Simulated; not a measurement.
TlBr:

```
Tl Br
1.0
     3.98000    0.00000    0.00000
     0.00000    3.98000    0.00000
     0.00000    0.00000    3.98000
Tl Br
1 1
Direct
  0.00000 0.00000 0.00000
  0.50000 0.50000 0.50000
```

Base run:

| Property | Result |
| --- | --- |
| Program | unnamed code |
| Functional | PBEsol |
| Potentials or basis | all-electron PAW datasets made for the crystal |
| Cutoff | 240 eV (chosen from the basis error) |
| k mesh | 6 × 6 × 6 |
| Occupations | fermi-dirac, width 0.05 eV |
| Spin | no spin polarisation |

Its results: band gap on the k mesh 1.73 eV, direct; pressure -1.2 GPa.

The run is repeated on the same cell with these changes: functional from PBEsol to HSE06; cutoff from 240 eV (chosen from the basis error) to 270 eV (chosen from the basis error). What comes out?

Band gap on the k mesh 2.54 eV, direct; pressure 0.9 GPa.

HSE06 gives the wider gap, since exact exchange removes part of the self-interaction.

Caveats: spin-orbit coupling is left out, which as a rule narrows the gap of such compounds by several tenths of an eV.

A k mesh can miss the band edges.

The runs don't all hold the same shells in valence.

One of the runs behind this, the PBEsol single point (2 atoms in its input), needed 4.1 s (wall time) on 2 threads of Intel Xeon at 2.5 GHz (Skylake/Cascade Lake), with a peak memory of 0.4 GiB. The host was shared with other jobs. The program was a development build.
